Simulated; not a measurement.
CaF2:

```
Ca F
1.0
     3.74957    0.00000    0.00000
     0.00000    3.74957    0.00000
     0.00000    0.00000    3.02289
Ca F
1 2
Direct
  0.00000 0.00000 0.50000
  0.50000 0.00000 0.00000
  0.00000 0.50000 0.00000
```

The cell comes from a database or a generator and needn't be the stable form of this composition.

Base run:

* Program: an electronic-structure code
* Functional: PBEsol
* Potentials or basis: all-electron LAPW, scalar-relativistic
* Cutoff: 252 eV (chosen from the basis error)
* Basis error allowed: 0.001 eV/atom
* k mesh: 7 × 7 × 9
* Occupations: fermi-dirac, width 0.05 eV
* Spin: no spin polarisation

Its results: band gap on the k mesh 5.11 eV, indirect (least direct gap 5.64 eV); pressure -3.9 GPa.

The run is repeated on the same cell with these changes: functional from PBEsol to PBE; potentials or basis from all-electron LAPW, scalar-relativistic to all-electron PAW datasets made for the crystal. What comes out?

Band gap on the k mesh 5.22 eV, indirect (least direct gap 5.75 eV); pressure -0.2 GPa.

Caveats: an odd mesh through Γ misses points on the zone boundary, where band edges often lie.

The runs don't all hold the same shells in valence.

Of two timed runs behind this (inputs of 3 atoms), the shorter took 3.2 s of wall time and the longer 5.5 s, on 2 threads of Arm Neoverse V2. For example: PBEsol single point, 5.5 s. The hosts were shared with other jobs. The program was a development build.
